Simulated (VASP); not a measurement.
Crystal: LaBi.

```
CELL_PARAMETERS angstrom
0.00000 3.27719 3.27719
3.27719 0.00000 3.27719
3.27719 3.27719 0.00000
ATOMIC_POSITIONS crystal
La 0.00000 0.00000 0.00000
Bi 0.50000 0.50000 0.50000
```

Base run:

* Program: VASP 6.6.1
* Functional: PBEsol
* Potentials or basis: VASP PAW PBE potentials, release 64 (La, Bi_d)
* Cutoff: 520 eV
* k mesh: 10 × 10 × 10
* Occupations: methfessel-paxton, width 0.1 eV
* Spin: no spin polarisation

Its results: pressure 0.0 GPa.

The run is repeated on the same cell with these changes: functional from PBEsol to LDA; potentials or basis from VASP PAW PBE potentials, release 64 (La, Bi_d) to VASP PAW LDA potentials, release 64 (La, Bi_d). What comes out?

Pressure -1.3 GPa.

Caveats: the PAW data sets were made with another functional, which shifts forces and pressure a little (some runs).

Wall-clock times with 2 atoms in the input: LDA band structure, 47 s; PBEsol band structure, 52 s. They ran on 4 MPI ranks of Intel Xeon 6975P-C (Granite Rapids). Each time covers all that its run computed. The hosts were shared with other jobs.
